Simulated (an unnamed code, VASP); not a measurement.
**Ta2N, level by level in two programs**

```
Ta N
1.0
     3.09197    0.00000    0.00000
    -1.54598    2.67772    0.00000
     0.00000    0.00000    4.83716
Ta N
2 1
Direct
  0.33333 0.66667 0.25471
  0.66667 0.33333 0.74529
  0.00000 0.00000 0.00000
```

The cell comes from a database or a generator and needn't be the stable form of this composition.

Single points on this cell with VASP 6.6.1 and the unnamed code. Each row is one pair of runs. Alike in all rows: spin: off; k mesh: 10 × 10 × 6; smearing: fermi-dirac, width 0.05 eV.

| level | VASP's potentials, cutoff | unnamed code's potentials, cutoff | gap on the k mesh at the Fermi level (eV), VASP | gap on the k mesh at the Fermi level (eV), the unnamed code | pressure (GPa), VASP | pressure (GPa), the unnamed code | largest component of the traceless stress (GPa), VASP | largest component of the traceless stress (GPa), the unnamed code |
| --- | --- | --- | --- | --- | --- | --- | --- | --- |
| LDA | VASP PAW LDA potentials, release 64 (Ta_pv, N), 520 eV | unnamed-code PAW, 420 eV | none | none | -7.8 | -9.2 | 0.17 | 0.25 |
| PBEsol | VASP PAW PBE potentials, release 64 (Ta_pv, N), 520 eV | unnamed-code PAW, 420 eV | none | none | -3.0 | -3.6 | 0.53 | 0.60 |
| r2SCAN | VASP PAW PBE potentials, release 64 (Ta_pv, N), 520 eV | unnamed-code PAW, 500 eV | ? | none | ? | 0.6 | ? | 2.02 |

Q: Fill in what VASP gave in row 3.

A: gap on the k mesh at the Fermi level (eV): none; pressure (GPa): 1.7; largest component of the traceless stress (GPa): 1.84.

A gap of «none» marks a metal or a gap that the smearing closes.

Caveats: the PAW data sets were made with another functional, which shifts forces and pressure a little (VASP); the pressure holds a Pulay correction of +0.3 GPa for the finite cutoff (unnamed code); the PAW data sets come from PBE, with cores solved anew for the run's functional, which leaves a small shift of forces and pressure (unnamed code).

Wall times: PBEsol single point in the unnamed code, 2.6 s on one thread; LDA single point in the unnamed code, 2.9 s on one thread; r2SCAN single point in the unnamed code, 6.9 s on one thread. They ran on Intel Xeon Platinum 8559C (Emerald Rapids) or Intel Xeon at 2.3 GHz. Each time covers all that its run computed. The hosts were shared with other jobs. The unnamed code was a development build.
